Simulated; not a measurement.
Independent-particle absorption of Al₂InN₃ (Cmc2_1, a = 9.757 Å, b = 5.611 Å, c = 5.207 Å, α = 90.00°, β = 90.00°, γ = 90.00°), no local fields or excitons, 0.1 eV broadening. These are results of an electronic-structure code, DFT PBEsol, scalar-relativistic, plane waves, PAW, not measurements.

Plane waves to 420 eV, a k mesh through Γ of 6×6×6 on the computed 12-atom cell and Gaussian smearing (0.02 eV); no spin polarisation. The spectrum is summed on a 9×9×9 mesh.

```yaml
crystal:
  lattice:
    - [4.87859, -2.80547, 0.00000]
    - [4.87859, 2.80547, 0.00000]
    - [0.00000, 0.00000, 5.20737]
  atoms:
    - { symbol: Al, position: [0.00796, 0.33500, 0.99166] }
    - { symbol: Al, position: [0.66500, 0.99204, 0.99166] }
    - { symbol: Al, position: [0.99204, 0.66500, 0.49166] }
    - { symbol: Al, position: [0.33500, 0.00796, 0.49166] }
    - { symbol: In, position: [0.32216, 0.67784, 0.98716] }
    - { symbol: In, position: [0.67784, 0.32216, 0.48716] }
    - { symbol: N, position: [0.03539, 0.33340, 0.35624] }
    - { symbol: N, position: [0.66660, 0.96461, 0.35624] }
    - { symbol: N, position: [0.96461, 0.66660, 0.85624] }
    - { symbol: N, position: [0.33340, 0.03539, 0.85624] }
    - { symbol: N, position: [0.29999, 0.70001, 0.40504] }
    - { symbol: N, position: [0.70001, 0.29999, 0.90504] }
```

photon energy (eV), ε2,zz and a bar:
```
      0.0       0.00
      0.4       0.00
      0.8       0.00
      1.2       0.00
      1.6       0.00
      2.0       0.00
      2.4       0.73 ###
      2.8       1.19 #####
      3.2       1.46 ######
      3.6       1.72 #######
      4.0       2.26 #########
      4.4       7.42 ##############################
      4.8       4.27 #################
      5.2       5.64 #######################
      5.6       5.61 #######################
      6.0       5.88 ########################
      6.4       6.38 ##########################
      6.8       5.09 #####################
      7.2       5.16 #####################
      7.6       5.24 #####################
      8.0       6.85 ############################
      8.4       4.50 ##################
      8.8       5.46 ######################
      9.2       5.99 ########################
      9.6       5.67 #######################
     10.0       5.33 ######################
     10.4       5.08 #####################
     10.8       5.16 #####################
     11.2       5.14 #####################
     11.6       4.39 ##################
     12.0       3.53 ##############
     12.4       2.96 ############
     12.8       2.82 ###########
     13.2       2.32 #########
     13.6       2.31 #########
     14.0       2.04 ########
```

The strongest peak lies near 4.4 eV. ε∞ (xx, yy, zz) = 5.7, 5.8, 5.9.

Cost: 1 run of about 20 core-minutes, on Intel Xeon Processor @ 2.50GHz (Skylake/Cascade Lake) (shared hosts).